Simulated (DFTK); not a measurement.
Crystal: MnAu.

```
Au Mn
1.0
     3.18872    0.00000    0.00000
     0.00000    3.18872    0.00000
     0.00000    0.00000    3.30986
Au Mn
1 1
Cartesian
  0.0000 0.0000 0.0000
  1.5944 1.5944 1.6549
```

The cell comes from a database or a generator and needn't be the stable form of this composition.

Program: DFTK 0.8.2. Alike in all runs: task single point; level LDA+U; potentials or basis dojo.nc.sr.lda.v0_4_1.standard.upf (LDA); spin collinear, ferromagnetic start; cell as given; k mesh 4 × 4 × 4; cutoff (eV) 1306; smearing fermi-dirac 0.05 eV; the mesh is coarse, so values aren't converged.

Task: Order these runs on this cell by their pressure, lowest first.
A. U Au d U = 6 eV, Mn d U = 6 eV
B. U Au d U = 8 eV, Mn d U = 8 eV
C. U Au d U = 0 eV, Mn d U = 0 eV
D. U Au d U = 4.5 eV, Mn d U = 4.5 eV
E. U Au d U = 3 eV, Mn d U = 3 eV

Result: C (-12.3 GPa), E (-4.7 GPa), D (-0.1 GPa), A (2.2 GPa), B (5.1 GPa).

Caveats: all runs use coarse meshes; the Hubbard orbitals reach further out than in other programs, which can move energies by up to some tens of meV an atom; the U is typed as a test and isn't derived for this compound.

Cost: 5 timed runs behind this (LDA+U single point; inputs of 2 atoms) took 10 min of wall time each, on one thread of Intel Xeon Platinum 8488C (Sapphire Rapids). Launch command: `julia --threads=1 run.jl`. The hosts were shared with other jobs.
